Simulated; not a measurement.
This script for an equation of state with a fit of Pt, space group Im-3m with the program through its Python package holds a mistake.

Script `pt.py`:
```python
import dft as az
import numpy as np

VECTORS = np.array([
    [-1.58422, 1.58422, 1.58422],
    [1.58422, -1.58422, 1.58422],
    [1.58422, 1.58422, -1.58422],
])
SITES = [
    ("Pt", (0.0, 0.0, 0.0)),
]


def on_lattice(cell):
    crystal = az.Crystal(lattice=az.Lattice.of(cell))
    for symbol, position in SITES:
        crystal = crystal.atom(symbol, position)
    return crystal

volumes, energies = [], []
for scale in np.linspace(0.9, 1.1, 9):
    cell = VECTORS * scale ** (1 / 3)
    base = (
        on_lattice(cell).calculation()
        .functional("PBE")
        .pseudopotentials("paw")
        .basis(450)
        .kpoints(10, 10, 10)
    )
    data = base.run(threads=1).report
    volumes.append(abs(np.linalg.det(cell)) / len(SITES))
    energies.append(data["free_energy_ev"] / len(SITES))
    print(f"V = {volumes[-1]:8.4f} A^3/atom  F = {energies[-1]:.5f} eV/atom")

x = np.array(volumes) ** (-2 / 3)
poly = np.polynomial.Polynomial.fit(x, energies, 3).convert()
roots = poly.deriv().roots()
x0 = min((r.real for r in roots if abs(r.imag) < 1e-9 and poly.deriv(2)(r.real) > 0), key=lambda r: abs(r - x.mean()))
v0 = x0 ** -1.5
b0 = 4 / 9 * poly.deriv(2)(x0) * v0 ** (-7 / 3) * 160.21766
b1 = 4 + 2 / 3 * x0 * poly.deriv(3)(x0) / poly.deriv(2)(x0)
print(f"V0 = {v0:.4f} A^3/atom, B0 = {b0:.1f} GPa, dB/dP = {b1:.2f}")
```

```console
$ python pt.py
Traceback (most recent call last):
  File "pt.py", line 30, in <module>
    data = base.run(threads=1).report
           ~~~~~~~~^^^^^^^^^^^
  ...
dft.RefusalError: YAML parse error: `scf.occupations.method` is required: fixed only where the cell keeps a band gap throughout the run, explicit beside scf.occupations.values (under evaluate: without them), else a smearing such as fermi_dirac (scf.occupations.width is optional; its entry in the input reference gives the default)
```
(Library frames cut from the traceback.)

What is wrong, and how is it mended?

The fault: the occupations aren't stated. Mended:

```diff
--- before
+++ after
@@ -27,2 +27,3 @@
         .basis(450)
+        .occupations("fermi_dirac")
         .kpoints(10, 10, 10)
```

With that change:

```console
$ python pt.py
V =  14.3136 A^3/atom  F = -12522.80314 eV/atom
V =  14.7112 A^3/atom  F = -12522.86835 eV/atom
V =  15.1088 A^3/atom  F = -12522.91035 eV/atom
V =  15.5064 A^3/atom  F = -12522.93259 eV/atom
V =  15.9040 A^3/atom  F = -12522.93799 eV/atom
V =  16.3016 A^3/atom  F = -12522.92898 eV/atom
V =  16.6992 A^3/atom  F = -12522.90770 eV/atom
V =  17.0968 A^3/atom  F = -12522.87599 eV/atom
V =  17.4944 A^3/atom  F = -12522.83545 eV/atom
V0 = 15.8439 A^3/atom, B0 = 236.1 GPa, dB/dP = 5.35
```

What to keep in mind:
- Total energies depend on the potentials; only differences at equal settings carry meaning.
- The mesh is modest for a metal, so energies can be off by several to tens of meV an atom and pressures by half a GPa or more; differences at equal mesh fare better.
- Spin-orbit coupling, which matters for elements this heavy, is left out.
- This isn't the structure that Pt takes at ambient conditions.
- Cost: roughly 2.6 core-seconds.

(Lines on the test bed's own set-up are left out of the output.)
